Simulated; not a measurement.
AlAs:

```
As Al
1.0
     0.00000    2.83040    2.83040
     2.83040    0.00000    2.83040
     2.83040    2.83040    0.00000
As Al
1 1
Direct
  0.75000 0.75000 0.75000
  0.00000 0.00000 0.00000
```

Base run:

| Property | Result |
| --- | --- |
| Program | unnamed code |
| Functional | PBE |
| Potentials or basis | all-electron LAPW, relativistic spinors |
| Cutoff | 257 eV (chosen from the basis error) |
| Basis error allowed | 0.001 eV/atom |
| k mesh | 6 × 6 × 6 |
| Occupations | fermi-dirac, width 0.05 eV |
| Spin | spin-orbit coupling, no magnetisation |

Its results: band gap on the k mesh 1.34 eV, indirect (least direct gap 1.96 eV); pressure 2.6 GPa.

Problem. The run is repeated on the same cell with these changes: functional from PBE to LDA. What comes out?

Solution. Band gap on the k mesh 1.24 eV, indirect (least direct gap 1.74 eV); pressure -1.2 GPa.

LDA binds more tightly than PBE, so the same cell stands under less pressure.

Cost: two timed runs behind this (inputs of 2 atoms) needed 1.7 min of wall time each, on one thread of Intel Xeon at 2.5 GHz (Skylake/Cascade Lake). The hosts were shared, so the times are rough. The program was a development build.
